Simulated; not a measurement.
The system is NaTiO2.

```
CELL_PARAMETERS angstrom
1.50659 0.86983 5.39905
-1.50659 0.86983 5.39905
0.00000 -1.73966 5.39905
ATOMIC_POSITIONS crystal
Ti 0.50000 0.50000 0.50000
Na 0.00000 0.00000 0.00000
O 0.23620 0.23620 0.23620
O 0.76380 0.76380 0.76380
```

The cell comes from a database or a generator and needn't be the stable form of this composition.

Base run:

* Program: an electronic-structure code
* Functional: PBEsol
* Potentials or basis: all-electron LAPW, scalar-relativistic
* Cutoff: 339 eV (chosen from the basis error)
* Basis error allowed: 0.002 eV/atom
* k mesh: 10 × 10 × 10
* Occupations: fermi-dirac, width 0.05 eV
* Spin: no spin polarisation
* Hubbard terms: Ti d U = 6 eV

Its results: band gap on the k mesh none (metal or under the smearing width); pressure 0.9 GPa; largest force 0.109 eV/Å.

Problem. The run is repeated on the same cell with these changes: hubbard terms from Ti d U = 6 eV to Ti d U = 2 eV. What comes out?

Solution. Band gap on the k mesh none (metal or under the smearing width); pressure -2.5 GPa; largest force 0.006 eV/Å.

Caveats: U is the effective U less J, on atomic orbitals that reach past the spheres; an odd number of electrons without spin polarisation forces a metal; a magnetic or distorted state may lie lower; U without spin polarisation on a metal has little footing; the density of states is complete only up to the lowest level of the last band computed.

Time and hardware: of two timed runs behind this (inputs of 4 atoms), the shorter took 31 s of wall time and the longer 32 s, on 2 threads of Arm Neoverse V2. Launch command: `dft run input.yaml --threads 2 --pin off --max-ram 8192MiB --backend cpu --events-out ev --progress --plain --runs-dir out`. The hosts were shared with other jobs. The program was a development build.
